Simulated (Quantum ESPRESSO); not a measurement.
Runs of Quantum ESPRESSO 7.5 on SiC (Moissanite 3C). The structure is cubic, space group F-43m (No. 216). Conventional cell: a = 4.358 Å, b = 4.358 Å, c = 4.358 Å, α = 90.00°, β = 90.00°, γ = 90.00°. Around Si (site symmetry -43m) lie 4 C at 1.89 Å. C (site symmetry -43m) is surrounded by 4 Si at 1.89 Å. 

| task | level | potentials or basis | spin | cell | k mesh | cutoff (eV) | SCF threshold | symmetry | iterations | gap on the mesh (eV) | pressure (GPa) |
| --- | --- | --- | --- | --- | --- | --- | --- | --- | --- | --- | --- |
| phonons | vdW-DF-cx | GBRV 1.5 PBE | off | relaxed | 6 × 6 × 6, shifted | 612 | 4e-10 Ry | - | - | - | 0.0 |
| dielectric tensor | PBEsol | GBRV 1.5 PBEsol | off | as given | 8 × 8 × 8, shifted | 612 | 4e-10 Ry | - | - | - | -0.2 |
| band structure | PBE | PseudoDojo 0.4 FR PBE standard | SOC, no magnetisation | as given | 10 × 10 × 10 | 1116 | 4e-10 Ry | - | - | 1.36 | (a) |
| band structure | r2SCAN | SG15 PBE 1.2 | off | as given | 8 × 8 × 8 | 1197 | 1e-08 Ry | off | - | 1.72 | 1.2 |
| phonons | BLYP | GBRV 1.5 PBE | off | relaxed | 6 × 6 × 6, shifted | 612 | 4e-10 Ry | - | - | - | 0.0 |
| phonons | PBE+D2 | PseudoDojo 0.4.1 SR PBE standard | off | relaxed | 6 × 6 × 6, shifted | 1116 | 4e-10 Ry | - | - | - | 0.0 |
| phonons | PBE | JTH 2.0 PBE | off | relaxed | 6 × 6 × 6, shifted | 707 | 4e-10 Ry | - | - | - | 2.6 |
| single point | PBE | SG15 PBE 1.2 | off | as given | 8 × 8 × 8 | 952 | 4e-10 Ry | - | - | (b) | - |
| single point | PBEsol | GBRV 1.5 PBEsol | off | as given | 10 × 10 × 10 | 612 | 4e-10 Ry | - | - | 1.24 | -0.2 |
| band structure | PBE | PseudoDojo 0.4.1 SR PBE standard | off | as given | 10 × 10 × 10 | 1116 | 4e-10 Ry | - | - | 1.36 | 3.2 |
| energy-loss spectrum | PBEsol | GBRV 1.5 PBEsol | off | as given | 6 × 6 × 6, shifted | 612 | 4e-10 Ry | - | 300 | - | -0.2 |
| phonons | PBE | SSSP 1.3 efficiency PBE | off | relaxed | 6 × 6 × 6, shifted | 748 | 4e-10 Ry | - | - | - | 0.0 |

Alike in all rows: smearing fermi-dirac 0.05 eV.

Task: Estimate the missing entries.

Result: (a) 3.3; (b) 1.38.

Caveats: the potentials were made for another functional, which shifts forces and pressure (some runs); before the sum rule the acoustic modes lie tens of cm⁻¹ from zero, a sign that the density grid also shifts the optical modes (some runs); some levels on the path didn't converge (some runs).

A k mesh can miss the band edges.

Not every run made on this cell is shown here.

Time and hardware: 12 timed runs behind this needed 2.5 s to 4.8 min of wall time each (median 65 s), on 1 to 4 threads or MPI ranks of various Arm Neoverse and Intel Xeon processors. Among them: PBE single point (2 atoms), 2.5 s on 2 MPI ranks; PBE band structure (2 atoms), 28 s on one thread; BLYP phonon run, 59 s on one thread; r2SCAN band structure (2 atoms), 66 s on 4 MPI ranks; PBE+D2 phonon run, 1.8 min on one thread; vdW-DF-cx phonon run, 4.8 min on one thread. This isn't a like-for-like benchmark. The hosts were shared, so the times are rough.
